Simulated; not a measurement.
A first try at a formation energy from the elements of MoCl6 and its elements, using the program's Python interface.

`formation_mocl6.py`:
```python
from collections import Counter
import warnings

import dft as az
import numpy as np

PHASES = {
    "MoCl6": (
        [(6.17347631, 0.0, 0.0), (-3.08673816, 5.34638732, 0.0), (0.0, 0.0, 5.66591942)],
        [
            ("Mo", (0.0, 0.0, 0.5)),
            ("Cl", (0.30360714, 0.30360714, 0.26628799)),
            ("Cl", (0.0, 0.69639286, 0.26628799)),
            ("Cl", (0.69639286, 0.0, 0.26628799)),
            ("Cl", (0.0, 0.30360714, 0.73371201)),
            ("Cl", (0.30360714, 0.0, 0.73371201)),
            ("Cl", (0.69639286, 0.69639286, 0.73371201)),
        ],
    ),
    "Mo": (
        [(-1.573415, 1.573415, 1.573415), (1.573415, -1.573415, 1.573415), (1.573415, 1.573415, -1.573415)],
        [
            ("Mo", (0.0, 0.0, 0.0)),
        ],
    ),
    "Cl": (
        [(3.145, -2.25, 0.0), (3.145, 2.25, 0.0), (0.0, 0.0, 8.21)],
        [
            ("Cl", (0.87, 0.13, 0.1)),
            ("Cl", (0.63, 0.37, 0.6)),
            ("Cl", (0.13, 0.87, 0.9)),
            ("Cl", (0.37, 0.63, 0.4)),
        ],
    ),
}


def build(vectors, sites):
    crystal = az.Crystal(lattice=az.Lattice.of(vectors))
    for symbol, position in sites:
        crystal = crystal.atom(symbol, position)
    return crystal


def ground_state(name, crystal):
    calc = (
        crystal.calculation()
        .functional("r2scan")
        .basis(530)
        .kpoints(spacing=0.33)
        .occupations("fermi_dirac", width=0.05)
        .stress()
    )
    if name in {"Mo", "Cl"}:
        calc = calc.functional("lda")
    calc = calc.relax(force_tolerance=0.03, max_steps=30, cell=True)
    return calc.run()


def counts(outcome):
    return Counter(site.symbol for site in outcome.lattice.sites)

def formation_energy(outcome, mu):
    n = counts(outcome)
    return (outcome.report["energy_sigma0_ev"] - sum(k * mu[element] for element, k in n.items())) / sum(n.values())


def volume_per_atom(outcome):
    return abs(np.linalg.det(outcome.lattice.cell_ang)) / len(outcome.lattice.sites)


def main() -> None:
    warnings.simplefilter("ignore", az.DeckWarning)

    phases = {name: build(*cell) for name, cell in PHASES.items()}

    done = {name: ground_state(name, crystal) for name, crystal in phases.items()}

    references = {"Mo": "Mo", "Cl": "Cl"}
    mu = {element: done[name].report["energy_sigma0_ev"] / len(done[name].lattice.sites) for element, name in references.items()}

    target = done["MoCl6"]
    heat = formation_energy(target, mu)
    n = counts(target)
    print("cell content:", dict(n), " volume", round(volume_per_atom(target), 3), "A^3/atom")
    print("formation energy", round(heat, 4), "eV/atom,", round(heat * sum(n.values()), 4), "eV per cell")
    print("bound against the elements" if heat < 0 else "unbound against the elements")


if __name__ == "__main__":
    main()
```

Running `python formation_mocl6.py` prints:
```text
cell content: {<Element.MO: 'Mo'>: 1, <Element.CL: 'Cl'>: 6}  volume 26.715 A^3/atom
formation energy -52.5841 eV/atom, -368.0886 eV per cell
bound against the elements
```

The script ran to its end, but the result can't be trusted. Why?

The fault: the reference phases are run under another functional than the compound. The correction:

```diff
--- before
+++ after
@@ -53,4 +53,2 @@
     )
-    if name in {"Mo", "Cl"}:
-        calc = calc.functional("lda")
     calc = calc.relax(force_tolerance=0.03, max_steps=30, cell=True)
```

With that change:

```console
$ python formation_mocl6.py
cell content: {<Element.MO: 'Mo'>: 1, <Element.CL: 'Cl'>: 6}  volume 26.715 A^3/atom
formation energy -0.8519 eV/atom, -5.9633 eV per cell
bound against the elements
```

Spin is left out of this run. For the metals among these phases the mesh is modest: differences between phases can be off by up to 40 meV an atom. The cells come from databases of deposited and of computed structures, and not all need be stable phases. The compound is the structure given, not necessarily its lowest; energies are at zero temperature, with no correction for gases. A semilocal functional's error on such energies is often 0.05 to 0.1 eV an atom, and 0.1 to 0.3 eV against gases such as O2 or F2. Run time: 100 s on 1 thread of Arm Neoverse V2 (shared host), peak memory 0.97 GiB.

(Lines on the test bed's own set-up are left out of the output.)
